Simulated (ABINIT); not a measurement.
# MoPt (P-6m2) in ABINIT: further runs, part 2 of 2

ABINIT 10.8.3 (patched build). The steps go on from the part before.

## 4. Relaxation of cell and atoms, LDA

Input file run.abi:

```
pp_dirpath "./"
pseudos "Pt.upf, Mo.upf"

acell 2.8214747274 2.8214747273 4.527088 Angstrom
rprim
     1.0000000000     0.0000000000     0.0000000000
    -0.5000000000     0.8660254038     0.0000000000
     0.0000000000     0.0000000000     1.0000000000
ntypat 2
znucl 78 42
natom 2
typat 1 2
chkprim 0
chksymtnons 0
tolsym 1.0e-6
xred
            1/3            2/3            1/2
            2/3            1/3            0.0

ecut 40.0
ecutsm 0.5

kptopt 1
ngkpt 8 8 4
nshiftk 1
shiftk 0.0 0.0 0.0

ixc 7

nband 20
occopt 3
tsmear 0.05 eV

nstep 80
tolvrs 1.0e-12

iomode 3
prteig 0
prtebands 0
prtwf 0
prtden 0

ionmov 2
optcell 2
ntime 50
tolmxf 2.0e-5
dilatmx 1.08
```

Potentials or basis: PseudoDojo NC SR LDA v0.4.1 standard.

On the command line:

```sh
> mpirun --bind-to none -np 4 abinit run.abi > log 2>&1
```

Results (log left out):

```
Free energy                            : -5471.4401 eV
Relaxed volume                         : 14.72 Å³/atom
Relaxed cell                           : a = 2.747 Å, b = 2.747 Å, c = 4.503 Å, α = 90.00°, β = 90.00°, γ = 120.00°
Space group after relaxing (to 0.05 Å) : P-6m2 (No. 187)
Energy gained by relaxing              : 49.6 meV/atom
Ionic steps                            : 7
Pressure after relaxing                : 0.0 GPa
Band gap on the k mesh                 : none (metal or under the smearing width)
```

Step by step:
```csv
step,energy change (eV),largest force (eV/Å),pressure (GPa),volume (Å³)
1,0.0000,0.0000,-15.57,31.21
2,-0.0909,0.0000,-3.07,29.75
3,-0.0970,0.0000,0.63,29.38
4,-0.0985,0.0000,0.72,29.37
5,-0.0993,0.0000,0.12,29.42
6,-0.0993,0.0000,0.01,29.43
7,-0.0993,0.0000,0.00,29.43
```

Final structure:
```
Pt Mo
1.0
     2.74727    0.00000    0.00000
    -1.37364    2.37921    0.00000
     0.00000    0.00000    4.50255
Pt Mo
1 1
Direct
  0.33333 0.66667 0.50000
  0.66667 0.33333 0.00000
```

The run has no spin-orbit coupling, so splittings on Pt are missing.

## 5. Single point, LDA (cell relaxed)

Input file run.abi:

```
# Pseudopotentials
pp_dirpath "./"
pseudos "Pt.upf, Mo.upf"

# Structure
acell 3*1.0
rprim
     5.1915916699     0.0000000000     0.0000000000
    -2.5957958349     4.4960502663     0.0000000000
     0.0000000000     0.0000000000     8.5085800696
ntypat 2
znucl 78 42
natom 2
typat 1 2
xred
     0.3333333300     0.6666666700     0.5000000000
     0.6666666700     0.3333333300     0.0000000000
chkprim 0
chksymtnons 0
tolsym 1.0e-6

# Plane-wave basis
ecut 40.0

# k points
kptopt 1
ngkpt 8 8 4
nshiftk 1
shiftk 0.0 0.0 0.0

# Exchange and correlation
ixc 7

# Bands and occupations
nband 20
occopt 3
tsmear 0.00183747

# SCF cycle
nstep 100
tolvrs 1.0e-10

# Output
iomode 3
prtwf 0
prtden 0
prteig 0
prtebands 0
```

Potentials or basis: PseudoDojo NC SR LDA v0.4.1 standard.

On the command line:

```sh
> mpirun --bind-to none -np 4 abinit run.abi > log 2>&1
```

run.abo:

```text
.Version 10.8.3 of ABINIT
 Symmetries : space group P-6 m 2 (#187); Bravais hP (primitive hexag.)
================================================================================
 Values of the parameters that define the memory need of the present run
     intxc =       0    ionmov =       0      iscf =       7    lmnmax =       8
     lnmax =       8     mgfft =      50  mpssoang =       4    mqgrid =    3001
     natom =       2  nloc_mem =       1    nspden =       1   nspinor =       1
    nsppol =       1      nsym =      12    n1xccc =    2501    ntypat =       2
    occopt =       3   xclevel =       1
       mpw =        2424          nfft =       45000          nkpt =          30
================================================================================
================================================================================

--------------------------------------------------------------------------------
------------- Echo of variables that govern the present computation ------------
--------------------------------------------------------------------------------
 -outvars: echo values of preprocessed input variables --------
            acell      1.0000000000E+00  1.0000000000E+00  1.0000000000E+00 Bohr
              amu      1.95080000E+02  9.59400000E+01
          chkprim           0
      chksymtnons           0
             ecut      4.00000000E+01 Hartree
              ixc           7
         kptrlatt        8    0    0      0    8    0      0    0    4
          kptrlen      3.40343203E+01
            natom           2
            nband          20
            ngfft          30      30      50
             nkpt          30
            nstep         100
             nsym          12
           ntypat           2
           occopt           3
           prtden           0
        prtebands           0
           prteig           0
            prtwf           0
            rprim      5.1915916699E+00  0.0000000000E+00  0.0000000000E+00
[... 124 lines left out ...]
       0.666666666667      0.333333333333      0.000000000000
 rms dE/dt=  5.6283E-26; max dE/dt=  0.0000E+00; dE/dt below (all hartree)
    1       0.000000000000      0.000000000000      0.000000000000
    2      -0.000000000000      0.000000000000      0.000000000000

 cartesian coordinates (angstrom) at end:
    1      0.00000000001764     1.58613822559083     2.25127333346060
    2      1.37363599908939     0.79306911279541     0.00000000000000

 cartesian forces (hartree/bohr) at end:
    1     -0.00000000000000    -0.00000000000000    -0.00000000000000
    2      0.00000000000000     0.00000000000000    -0.00000000000000
 frms,max,avg= 8.8517128E-27 1.3277569E-26   0.000E+00  0.000E+00  0.000E+00 h/b

 cartesian forces (eV/Angstrom) at end:
    1     -0.00000000000000    -0.00000000000000    -0.00000000000000
    2      0.00000000000000     0.00000000000000    -0.00000000000000
 frms,max,avg= 4.5517337E-25 6.8276006E-25   0.000E+00  0.000E+00  0.000E+00 e/A
 length scales=  1.000000000000  1.000000000000  1.000000000000 bohr
              =  0.529177210544  0.529177210544  0.529177210544 angstroms
 Fermi (or HOMO) energy (hartree) =   0.65404   Average Vxc (hartree)=  -0.53739
 Eigenvalues (hartree) for nkpt=  30  k points:
 kpt#   1, nband= 20, wtk=  0.00391, kpt=  0.0000  0.0000  0.0000 (reduced coord)
  -3.00397   -1.58818   -1.31874   -1.30664   -1.30664   -0.64311   -0.60913   -0.60913
   0.28854    0.40289    0.49769    0.49769    0.54768    0.56132    0.56132    0.62569
   0.62569    0.65408    0.73696    0.73696
      occupation numbers for kpt#   1
   2.00000    2.00000    2.00000    2.00000    2.00000    2.00000    2.00000    2.00000
   2.00000    2.00000    2.00000    2.00000    2.00000    2.00000    2.00000    2.00000
   2.00000    0.99028    0.00000    0.00000
 prteigrs : prtvol=0 or 1, do not print more k-points.

--- !EnergyTerms
iteration_state     : {dtset: 1, }
comment             : Components of total free energy in Hartree
kinetic             :  5.95698992068802E+01
hartree             :  2.84103522396324E+01
xc                  : -3.39682310206646E+01
Ewald energy        : -1.60608837780441E+02
psp_core            :  6.83258972454815E+00
local_psp           : -1.17779282604850E+02
non_local_psp       :  1.64725515983929E+01
internal            : -2.01070958636502E+02
'-kT*entropy'       : -7.66962368178983E-04
total_energy        : -2.01071725598870E+02
total_energy_eV     : -5.47144038841676E+03
band_energy         : -1.27274398090614E+01
...

 Cartesian components of stress tensor (hartree/bohr^3)
  sigma(1 1)=  4.93630969E-06  sigma(3 2)=  0.00000000E+00
  sigma(2 2)=  4.93640013E-06  sigma(3 1)=  0.00000000E+00
  sigma(3 3)=  5.09392058E-06  sigma(2 1)= -3.82645029E-13

-Cartesian components of stress tensor (GPa)         [Pressure= -1.4678E-01 GPa]
- sigma(1 1)=  1.45231245E-01  sigma(3 2)=  0.00000000E+00
- sigma(2 2)=  1.45233906E-01  sigma(3 1)=  0.00000000E+00
- sigma(3 3)=  1.49868318E-01  sigma(2 1)= -1.12578054E-08

== END DATASET(S) ==============================================================
================================================================================

 -outvars: echo values of variables after computation  --------
            acell      1.0000000000E+00  1.0000000000E+00  1.0000000000E+00 Bohr
           etotal     -2.0107172560E+02
            fcart     -1.3277569211E-26 -7.6658081681E-27 -0.0000000000E+00
                       1.3277569211E-26  7.6658081681E-27 -0.0000000000E+00
            rprim      5.1915916699E+00  0.0000000000E+00  0.0000000000E+00
                      -2.5957958349E+00  4.4960502663E+00  0.0000000000E+00
                       0.0000000000E+00  0.0000000000E+00  8.5085800696E+00
           strten      4.9363096863E-06  4.9364001297E-06  5.0939205803E-06
                       0.0000000000E+00  0.0000000000E+00 -3.8264502853E-13
           xangst      1.7639230143E-11  1.5861382256E+00  2.2512733335E+00
                       1.3736359991E+00  7.9306911280E-01  0.0000000000E+00
             xred      3.3333333333E-01  6.6666666667E-01  5.0000000000E-01
                       6.6666666667E-01  3.3333333333E-01  0.0000000000E+00
 Calculation completed.
```

Hardware: 4 MPI ranks of AMD EPYC, shared host.

Results:

| Quantity | Value |
| --- | --- |
| Free energy | -5471.4404 eV |
| Pressure | -0.1 GPa |
| Band gap on the k mesh | none (metal or under the smearing width) |
| Valence electrons inside the program's atomic spheres | Pt 14.49; Mo 10.55 |

## 6. Summary

| task | potentials or basis | cell | cutoff (eV) | cell freedom (optcell) | optimiser (ionmov) | cutoff smearing ecutsm (Ha) | force stop (Ha/bohr) | fine-grid cutoff | gap on the mesh (eV) | pressure (GPa) | relaxed volume (Å³/atom) |
| --- | --- | --- | --- | --- | --- | --- | --- | --- | --- | --- | --- |
| relaxation of cell and atoms | JTH PAW LDA v2.0 | relaxed | 435 | 2 | 2 | 0.5 | 2e-05 | 870.764 eV | none | 0.0 | 14.74 |
| single point | JTH PAW LDA v2.0 | cell relaxed | 435 | - | - | - | - | 870.764 eV | none | -0.1 | - |
| relaxation of cell and atoms | PseudoDojo NC SR LDA v0.4.1 standard | relaxed | 1088 | 2 | 2 | 0.5 | 2e-05 | - | none | 0.0 | 14.72 |
| single point | PseudoDojo NC SR LDA v0.4.1 standard | cell relaxed | 1088 | - | - | - | - | - | none | -0.1 | - |

Alike in all rows: level LDA; no spin polarisation; k mesh 8 × 8 × 4; smearing fermi-dirac 0.05 eV.

Total energies depend on the potentials used, so only differences within one code and one set of settings carry meaning.
